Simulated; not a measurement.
Runs of the program on Co. Symmetry: P6_3/mmc, No. 194, hexagonal system. Conventional cell: a = 2.471 Å, b = 2.471 Å, c = 8.088 Å, α = 90.00°, β = 90.00°, γ = 120.00°. Around Co (site symmetry -6m2) lie 12 Co at 2.47 Å. Around Co (site symmetry -3m) lie 12 Co at 2.47 Å.

```tsv
task	level	cutoff (eV)	basis error allowed	pressure (GPa)	moment (μB)
band structure	PBEsol	290	0.002 eV/atom	-5.8	6.59
single point	PBEsol	314	0.001 eV/atom	-5.8	6.59
band structure	LDA	290	0.002 eV/atom	-14.7	6.36
band structure	r2SCAN	290	0.002 eV/atom	(a)	7.08
```

Alike in all rows: potentials or basis all-electron LAPW, scalar-relativistic; spin collinear, ferromagnetic start; cell as given; k mesh 12 × 12 × 4; smearing fermi-dirac 0.05 eV.

**Question.** Estimate the missing entries.

**Answer.** (a) -0.1.

Runs at the PBE level aren't shown here.

Time and hardware: 4 timed runs behind this (inputs of 4 atoms) took 15 to 34 s of wall time each, on 4 threads of AMD EPYC 7R43 (Zen 3) or Intel Xeon 6975P-C (Granite Rapids). The hosts were shared with other jobs. The program was a development build.
